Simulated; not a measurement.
Wanted: the native input for a run.

| Item | Value |
| --- | --- |
| Task | single point |
| Functional | PBEsol |
| Potentials or basis | built-in PAW |
| Cutoff | 420 eV (not typed: the program's choice for these potentials) |
| k mesh | 7 × 7 × 10 |
| Occupations | fermi-dirac, width 0.05 eV |
| Spin | no spin polarisation |

The system is CdO2.

```
CELL_PARAMETERS angstrom
2.71467 -5.95232 0.00000
2.71467 5.95232 0.00000
-2.44315 0.00000 2.71491
ATOMIC_POSITIONS crystal
Cd 0.11661 0.82320 0.93899
Cd 0.82320 0.11661 0.93899
O 0.22258 0.69969 0.42349
O 0.69969 0.22258 0.42349
O 0.66833 0.66833 0.82474
O 0.04660 0.04660 0.63029
```

The cell comes from a database or a generator and needn't be the stable form of this composition.

The input as run:

input.yaml

```yaml
crystal:
  lattice:
    - [2.71467, -5.952317, 0.0]
    - [2.71467, 5.952317, 0.0]
    - [-2.44315, 0.0, 2.714908]
  atoms:
    - { symbol: Cd, position: [0.116613, 0.823199, 0.93899] }
    - { symbol: Cd, position: [0.823199, 0.116613, 0.93899] }
    - { symbol: O, position: [0.222576, 0.69969, 0.423491] }
    - { symbol: O, position: [0.69969, 0.222576, 0.423491] }
    - { symbol: O, position: [0.668326, 0.668326, 0.824743] }
    - { symbol: O, position: [0.046598, 0.046598, 0.630294] }
hamiltonian:
  xc: pbesol
  pseudopotentials: { kind: paw }
kpoints:
  mp_grid: { grid: [7, 7, 10] }
scf:
  occupations: { method: fermi_dirac, width: 0.05 }
output:
  forces: true
  stress: true
  eigenvalues: true
  write_density: true
  write_potential: true
  elf: true
  volumetric_format: npy
```

Potentials or basis: built-in PAW.

Command:

```console
$ dft run input.yaml --threads 2 --pin off --max-ram 5632MiB --backend cpu --events-out ev --progress --plain --runs-dir out
```

Results of the run:

```
Pressure               : -8.7 GPa
Largest force          : 1.923 eV/Å
Band gap on the k mesh : none (metal or under the smearing width)
```

Caveat: the pressure holds a Pulay correction of +0.6 GPa for the finite cutoff; the PAW data sets come from PBE, with cores solved anew for the run's functional, which leaves a small shift of forces and pressure; forces of over 1 eV/Å show positions far from the minimum, so gaps and moduli don't describe the material at rest.

Run time: 28 s on 2 threads of AMD EPYC 7R43 64-Core Processor (Zen 3), on a shared host, peak memory 0.67 GiB.
